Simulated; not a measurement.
Wanted: the native input for a run.

* Task: single point
* Functional: PBE
* Potentials or basis: built-in PAW
* Cutoff: 420 eV (not typed: the program's choice for these potentials)
* k mesh: 7 × 7 × 7
* Occupations: fermi-dirac, width 0.05 eV
* Spin: no spin polarisation

Crystal: ZnCl2.

```
Zn Cl
1.0
    -2.69900    2.69900    5.16500
     2.69900   -2.69900    5.16500
     2.69900    2.69900   -5.16500
Zn Cl
2 4
Direct
  0.74543 0.24263 0.48380
  0.99502 0.99271 0.99506
  0.12508 0.62365 0.00770
  0.86233 0.87343 0.48389
  0.62394 0.11724 0.99236
  0.37505 0.36853 0.49227
```

The cell isn't the ideal one: atoms moved at random, drawn with an rms of 0.05 Å.

One way to write it, as run:

input.yaml

```yaml
crystal:
  lattice:
    - [-2.699, 2.699, 5.165]
    - [2.699, -2.699, 5.165]
    - [2.699, 2.699, -5.165]
  atoms:
    - { symbol: Zn, position: [0.745431, 0.242635, 0.483805] }
    - { symbol: Zn, position: [-0.004984, -0.00729, -0.004942] }
    - { symbol: Cl, position: [0.125083, 0.623649, 0.007696] }
    - { symbol: Cl, position: [0.86233, 0.873434, 0.483888] }
    - { symbol: Cl, position: [0.623935, 0.117242, -0.007637] }
    - { symbol: Cl, position: [0.375046, 0.368527, 0.492268] }
hamiltonian:
  xc: pbe
  pseudopotentials: { kind: paw }
kpoints:
  mp_grid: { grid: [7, 7, 7] }
scf:
  occupations: { method: fermi_dirac, width: 0.05 }
output:
  forces: true
  stress: true
  eigenvalues: true
```

Potentials or basis: built-in PAW.

Launch:

```sh
$ dft run input.yaml --threads 2 --pin off --max-ram 5120MiB --backend cpu --events-out ev --progress --plain --runs-dir out
```

It gave:

```
Pressure               : 0.6 GPa
Largest force          : 0.510 eV/Å
Band gap on the k mesh : 3.87 eV, direct
```

Caveat: odd divisions of the mesh miss points on the zone boundary, where band edges often lie, so the gap on the mesh can be too wide; the cell's inner coordinates are idealised or old, which leaves forces on the atoms.

Run time: 25 s on 2 threads of Arm Neoverse V2, with other jobs on the host, peak memory 0.82 GiB.
